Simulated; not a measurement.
Bands of KF

```yaml
crystal:
  lattice:
    - [3.25895, 0.00000, 0.00000]
    - [0.00000, 3.25895, 0.00000]
    - [0.00000, 0.00000, 3.25895]
  atoms:
    - { symbol: K, position: [0.00000, 0.00000, 0.00000] }
    - { symbol: F, position: [0.50000, 0.50000, 0.50000] }
```

Atoms are numbered in the order listed.

Structure from Materials Project entry mp-8454 (possibly hypothetical), not relaxed further.

Theory: DFT, r2SCAN, all-electron LAPW, scalar-relativistic.

Sampling and basis: a Γ-centred 9×9×9 k mesh, Fermi–Dirac smearing of 0.02 eV, basis error target 0.5 meV/atom, no spin polarisation.

Points in fractions of the reciprocal vectors of this cell: Γ (0, 0, 0), X (0, 0.5, 0), M (0.5, 0.5, 0), R (0.5, 0.5, 0.5). The path joins them by straight lines in the order Γ–X–M–Γ–R–X–R–M; legs that retrace an earlier one aren't tabulated. Energies are in eV from the top of the valence band.

Question: Metal or insulator at this level of theory?

Answer: An insulator or semiconductor: gap 7.15 eV, indirect from M (0.5, 0.5, 0) to Γ (the direct gap is only 0.05 eV larger).

Question: Tabulate bands 8 to 13, counted from the lowest band of the run, along the path.

Answer: 
| k (1/Å) | point | band 8 | band 9 | band 10 | band 11 | band 12 | band 13 |
| --- | --- | --- | --- | --- | --- | --- | --- |
| 0.00 | Γ | -10.24 | -0.05 | -0.05 | -0.05 | 7.15 | 9.03 |
| 0.19 |  | -10.23 | -0.17 | -0.06 | -0.06 | 7.42 | 9.11 |
| 0.39 |  | -10.20 | -0.48 | -0.08 | -0.08 | 8.13 | 9.33 |
| 0.58 |  | -10.17 | -0.83 | -0.12 | -0.12 | 9.05 | 9.63 |
| 0.77 |  | -10.14 | -1.08 | -0.14 | -0.14 | 9.87 | 9.91 |
| 0.96 | X | -10.13 | -1.18 | -0.16 | -0.16 | 10.03 | 10.22 |
| 1.16 |  | -10.12 | -1.12 | -0.20 | -0.14 | 10.08 | 10.45 |
| 1.35 |  | -10.10 | -0.97 | -0.32 | -0.10 | 10.02 | 10.65 |
| 1.54 |  | -10.08 | -0.79 | -0.46 | -0.05 | 9.92 | 9.94 |
| 1.74 |  | -10.06 | -0.66 | -0.57 | -0.02 | 9.46 | 9.84 |
| 1.93 | M | -10.05 | -0.61 | -0.61 | 0.00 | 9.29 | 9.80 |
| 2.20 |  | -10.06 | -0.66 | -0.56 | -0.03 | 9.57 | 9.88 |
| 2.47 |  | -10.11 | -0.71 | -0.44 | -0.08 | 9.60 | 10.27 |
| 2.75 |  | -10.17 | -0.56 | -0.28 | -0.09 | 8.82 | 9.85 |
| 3.02 |  | -10.22 | -0.23 | -0.12 | -0.06 | 7.67 | 9.26 |
| 3.29 | Γ | -10.24 | -0.05 | -0.05 | -0.05 | 7.15 | 9.03 |
| 3.63 |  | -10.26 | -0.27 | -0.13 | -0.13 | 7.91 | 9.49 |
| 3.96 |  | -10.41 | -0.48 | -0.34 | -0.34 | 9.54 | 10.67 |
| 4.29 |  | -10.65 | -0.63 | -0.63 | -0.52 | 10.70 | 11.90 |
| 4.63 |  | -10.77 | -0.90 | -0.90 | -0.79 | 10.99 | 11.44 |
| 4.96 | R | -10.81 | -1.01 | -1.01 | -1.01 | 11.27 | 11.27 |
| 5.23 |  | -10.75 | -0.94 | -0.93 | -0.85 | 11.02 | 11.35 |
| 5.51 |  | -10.59 | -0.83 | -0.73 | -0.49 | 10.62 | 11.61 |
| 5.78 |  | -10.38 | -0.88 | -0.46 | -0.22 | 10.64 | 11.16 |
| 6.05 |  | -10.20 | -1.07 | -0.24 | -0.15 | 10.32 | 10.48 |
| 6.32 | X | -10.13 | -1.18 | -0.16 | -0.16 | 10.03 | 10.22 |
| 7.69 | R | -10.81 | -1.01 | -1.01 | -1.01 | 11.27 | 11.27 |
| 7.88 |  | -10.75 | -0.97 | -0.97 | -0.93 | 11.07 | 11.36 |
| 8.07 |  | -10.56 | -0.87 | -0.87 | -0.69 | 10.58 | 11.63 |
| 8.27 |  | -10.32 | -0.74 | -0.74 | -0.38 | 9.97 | 11.11 |
| 8.46 |  | -10.13 | -0.64 | -0.64 | -0.11 | 9.48 | 10.14 |
| 8.65 | M | -10.05 | -0.61 | -0.61 | 0.00 | 9.29 | 9.80 |

Kohn–Sham gaps of semilocal functionals usually fall short of measured ones.

Time and hardware: the run behind this (2 atoms in its input) took 8.7 s (wall time) on one thread (processor not recorded). The program was a development build.
